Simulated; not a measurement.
## Two states of Li2MnO3

```
Mn Li O
1.0
     2.45699    4.25099    0.00000
     2.45699   -4.25099    0.00000
     1.66183    0.00000   -4.72534
Mn Li O
2 4 6
Direct
  0.16610 0.83390 0.00000
  0.83390 0.16610 0.00000
  0.50000 0.50000 0.00000
  0.00000 0.00000 0.50000
  0.66170 0.33830 0.50000
  0.33830 0.66170 0.50000
  0.21900 0.21900 0.77400
  0.78100 0.78100 0.22600
  0.57710 0.92950 0.77690
  0.07050 0.42290 0.22310
  0.42290 0.07050 0.22310
  0.92950 0.57710 0.77690
```

Single point with PBE, with U_eff = 2.7 eV on Mn d (all-electron-ortho-atomic projectors). Cutoff 420 eV, PAW datasets, 5×5×4 Γ-centred k mesh, gaussian filling (width 0.2485 eV).

State A: Mn1 up, Mn2 down (collinear spin). State B: Mn1 up, Mn2 up (collinear spin).

Problem. Compare the two self-consistent states.

Solution. They are level within 1 meV an atom.

```csv
state,free energy (meV/atom),largest moment in a small sphere (μB),net moment (μB/cell),gap on mesh (eV),pressure (GPa),largest force (eV/Å)
A,0.6,2.55,0.00,2.53,5.3,0.41
B,0.0,2.58,6.00,2.28,5.5,0.41
```

Origin: a database entry at a rescaled volume. Caveats: wide smearing; an odd or shifted mesh can miss the band edges, so this level's true gap may be smaller.

Time and hardware: of two timed runs behind this (inputs of 12 atoms), the shorter took 8.1 s of wall time and the longer 35 s, on 2 threads (processor not recorded). The program was a development build.
